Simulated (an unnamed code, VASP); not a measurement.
CdTe in VASP and in the unnamed code

Contents of INCAR:

```
SYSTEM = CdTe
ALGO = Normal ; EDIFF = 1E-7
ENCUT = 520 ; GGA = PE
ISIF = 2 ; ISMEAR = -1
LASPH = .True. ; LCHARG = .False.
LREAL = .False. ; LWAVE = .False.
NBANDS = 26 ; NELM = 80
PREC = Accurate ; SIGMA = 0.05
```

The input KPOINTS:

```
k-points
0
Gamma
  7 7 4
  0 0 0
```

POSCAR

```
CdTe
1.0
    4.6021704645      0.0000000000      0.0000000000
   -2.3010852323      3.9855965348      0.0000000000
    0.0000000000      0.0000000000      7.5514076078
Te Cd
2 2
Direct
    0.6666666667      0.3333333333      0.8746354400
    0.3333333333      0.6666666667      0.3746354400
    0.6666666667      0.3333333333      0.5003645600
    0.3333333333      0.6666666667      0.0003645600
```

Contents of input.yaml:

```yaml
crystal:
  lattice:
    - [4.6021704645, 0.0, 0.0]
    - [-2.3010852323, 3.9855965348, 0.0]
    - [0.0, 0.0, 7.5514076078]
  atoms:
    - { symbol: Te, position: [0.6666666667, 0.3333333333, 0.87463544] }
    - { symbol: Te, position: [0.3333333333, 0.6666666667, 0.37463544] }
    - { symbol: Cd, position: [0.6666666667, 0.3333333333, 0.50036456] }
    - { symbol: Cd, position: [0.3333333333, 0.6666666667, 0.00036456] }
hamiltonian:
  xc: pbe
  pseudopotentials: { kind: paw }
kpoints:
  mp_grid: { grid: [7, 7, 4] }
scf:
  occupations: { method: fermi_dirac, width: 0.05 }
output:
  forces: true
  stress: true
  eigenvalues: true
```

Change from the starting cell: volume scaled by 0.98.

Alike in both runs: task single point; functional PBE; k mesh 7 × 7 × 4; occupations fermi-dirac, width 0.05 eV; no spin polarisation.

```csv
,VASP,unnamed code
version,VASP 6.6.1,unnamed code
potentials or method,"VASP PAW PBE potentials, release 64 (Te, Cd)",unnamed-code PAW
plane-wave cutoff (eV),520,420
valence electrons in the cell,36,72
```

The unnamed code gave:

| Item | Value |
| --- | --- |
| gap on the k mesh at the Fermi level (eV) | 0.76 |
| least direct gap on the mesh (eV) | 0.76 |
| pressure (GPa) | 1.8 |

Q: Estimate VASP's values.

A: gap on the k mesh at the Fermi level (eV): 0.75; least direct gap on the mesh (eV): 0.75; pressure (GPa): 1.9.

The two sets of potentials don't hold the same shells in valence.

Caveats: spin-orbit coupling is left out, which moves the levels of the heavy elements; odd divisions of the mesh miss points on the zone boundary, where band edges often lie, so the gap on the mesh can be too wide (unnamed code).

Cost of the runs:

|  | VASP | unnamed code |
| --- | --- | --- |
| wall time | not given | 6.5 s |
| run on | 1 core | 2 threads |
| processor | Intel Xeon Platinum 8488C (Sapphire Rapids) | Arm Neoverse V1 |
| launch command | `mpirun -np 1 vasp_std > vasp.out` | `dft run input.yaml --threads 2 --pin off --max-ram 5120MiB --backend cpu --events-out ev --progress --plain --runs-dir out` |

Each time is that of a single run on a host shared with other jobs, which can slow it. A time includes anything else that the run computed. The unnamed code was a development build.
